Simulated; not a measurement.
**HfMo2 under changes of volume**

One of the cells (17.595 Å³/atom); the others are scaled copies at fixed shape and fractional positions:

```
CELL_PARAMETERS angstrom
0.00000 2.40547 6.78222
1.61776 0.00000 6.78222
1.61776 2.40547 0.00000
ATOMIC_POSITIONS crystal
Hf 0.00000 0.00000 0.00000
Mo 0.67449 0.67449 0.32551
Mo 0.32551 0.32551 0.67449
```

The cell comes from a database or a generator and needn't be the stable form of this composition.

```yaml
Program: an electronic-structure code
Functional: PBE
Potentials_or_basis: built-in PAW
Cutoff: "420 eV (not typed: the program's choice for these potentials)"
k_mesh: 10 × 10 × 10
Occupations: fermi-dirac, width 0.05 eV
Spin: no spin polarisation
```

| volume (Å³/atom) | energy over the lowest point (meV/atom) | pressure (GPa) | largest force (eV/Å) |
| --- | --- | --- | --- |
| 16.539 | 36.85 | 12.4 | 0.338 |
| 16.891 | 14.92 | 7.6 | 0.209 |
| 17.243 | 2.94 | 3.3 | 0.090 |
| 17.595 | 0.00 | -0.6 | 0.020 |
| 17.947 | 5.26 | -4.2 | 0.122 |
| 18.299 | 17.97 | -7.4 | 0.215 |
| 18.651 | ? | ? | ? |

**Question.** What does the run at 18.651 Å³/atom give?

**Answer.** Energy over the lowest point 37.44 meV/atom; pressure -10.3 GPa; largest force 0.301 eV/Å.

Worked out: A Birch-Murnaghan fit of order 3 (a polynomial in V^(-2/3)) to the other rows has its minimum at 17.54 Å³/atom with B0 = V·E''(V) = 189 GPa and B' = 3.8 at fixed shape and positions, which overstates the stiffness. It gives 37.45 meV/atom at 18.651 Å³/atom, against the run's 37.44, and -dE/dV = -10.3 GPa, against -10.3.

Energies are extrapolated to zero smearing.

Cost: 7 timed runs behind this (PBE single point; inputs of 3 atoms) took 12 to 18 s of wall time each (median 16 s), on 2 threads of Intel Xeon at 2.5 GHz (Skylake/Cascade Lake). Launch command: `dft run input.yaml --threads 2 --pin off --max-ram 5120MiB --backend cpu --events-out ev --progress --plain --runs-dir out`. The hosts were shared, and the program was a development build.
